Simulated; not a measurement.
## Two inputs for SnH₈N₂F₆

This input was run with an electronic-structure code:

```yaml
crystal:
  lattice:
    - [6.2864366276, 0.0, 0.0]
    - [-3.1432183138, 5.4442138188, 0.0]
    - [0.0, 0.0, 4.840694]
  atoms:
    - { symbol: Sn, position: [0.0, 0.0, 0.0] }
    - { symbol: H, position: [0.3333333333, 0.6666666667, 0.84677] }
    - { symbol: H, position: [0.6666666667, 0.3333333333, 0.15323] }
    - { symbol: H, position: [0.510666, 0.755333, 0.557473] }
    - { symbol: H, position: [0.244667, 0.755333, 0.557473] }
    - { symbol: H, position: [0.244667, 0.489334, 0.557473] }
    - { symbol: H, position: [0.755333, 0.244667, 0.442527] }
    - { symbol: H, position: [0.489334, 0.244667, 0.442527] }
    - { symbol: H, position: [0.755333, 0.510666, 0.442527] }
    - { symbol: "N", position: [0.3333333333, 0.6666666667, 0.634875] }
    - { symbol: "N", position: [0.6666666667, 0.3333333333, 0.365125] }
    - { symbol: F, position: [0.304971, 0.1524855, 0.767268] }
    - { symbol: F, position: [0.8475145, 0.1524855, 0.767268] }
    - { symbol: F, position: [0.8475145, 0.695029, 0.767268] }
    - { symbol: F, position: [0.1524855, 0.8475145, 0.232732] }
    - { symbol: F, position: [0.695029, 0.8475145, 0.232732] }
    - { symbol: F, position: [0.1524855, 0.304971, 0.232732] }
kpoints:
  mp_grid: { grid: [4, 4, 4] }
scf:
  occupations: { method: methfessel_paxton, width: 1.0 }
  max_iter: 50
hamiltonian:
  xc: pbe
  pseudopotentials: { kind: paw }
output:
  forces: true
  stress: true
  populations: true
  efg:
    quadrupole_moments_barn: { Sn: -0.132, H: 0.00285783, "N": 0.02044 }
    contact_densities: true
```

The quadrupole moment typed for Sn is that of the 23.9 keV Mössbauer state of ¹¹⁹Sn; the ground state has I = 1/2 and no quadrupole moment.

```sh
dft run input.yaml --threads 1 --pin off --max-ram 2560MiB --backend cpu --events-out ev --progress --plain --runs-dir out
```

It converged. Of its output the block on the nuclei alone is shown, without the SCF iterations, energies, forces and stress (one atom of each set):

```
--- PAW observables at the nuclei: V_zz in 10²¹ V/m², potentials from the cell's mean, atoms counted from 1 ---
  atom   1  Sn V_zz =    +1.373976   η = 0.0000   by run symmetry: allowed   C_q = -4.3854 MHz
            electrostatic potential = -8164.237205 V   contact ρ = 1236219.209582 e/Å³
  atom   2  H  V_zz =    +3.236616   η = 0.0000   by run symmetry: allowed   C_q = +0.2237 MHz
            electrostatic potential = -34.612247 V   contact ρ = 3.057654 e/Å³
  atom   4  H  V_zz =    +2.848745   η = 0.0192   by run symmetry: allowed   C_q = +0.1969 MHz
            electrostatic potential = -34.649760 V   contact ρ = 2.957349 e/Å³
  atom  10  N  V_zz =    +0.792990   η = 0.0000   by run symmetry: allowed   C_q = +0.3919 MHz
            electrostatic potential = -506.589840 V   contact ρ = 1410.679167 e/Å³
  atom  12  F  V_zz =   +12.282275   η = 0.0199   by run symmetry: allowed
            electrostatic potential = -733.920190 V   contact ρ = 3128.012435 e/Å³
```

Question: Can these gradients be trusted, and how do they compare with a run on standard settings?

Answer: They agree with the standard run. Against the standard input the change is `scf.occupations`: {method: fermi_dirac, width: 0.02} → {method: methfessel_paxton, width: 1.0}; `scf.max_iter`: not typed → 50. A site carries the number of its first atom; V_zz in 10²¹ V/m².

| site | V_zz standard | η standard | V_zz here | η here |
| --- | --- | --- | --- | --- |
| Sn | 1.37 | 0.00 | 1.37 | 0.00 |
| H2 | 3.24 | 0.00 | 3.24 | 0.00 |
| H4 | 2.85 | 0.02 | 2.85 | 0.02 |
| N | 0.79 | 0.00 | 0.79 | 0.00 |
| F | 12.28 | 0.02 | 12.28 | 0.02 |

All printed values agree. SCF iterations: 7 and 9. New warnings: smearing energy in gap. The changed input holds a smearing of electronvolts, which doesn't reach the result here.

On the reference run: Without spin–orbit coupling (the program notes it for Sn) the gradients can shift by some per cent, and by up to a factor of two, as the program warns. The lattice is static: at room temperature ammonium may turn and average the couplings of its hydrogen.

Timing: of two timed runs behind this (inputs of 17 atoms), the shorter needed 10 s of wall time and the longer 17 s, on one thread of Arm Neoverse V2. The hosts were shared with other jobs. The program was a development build.
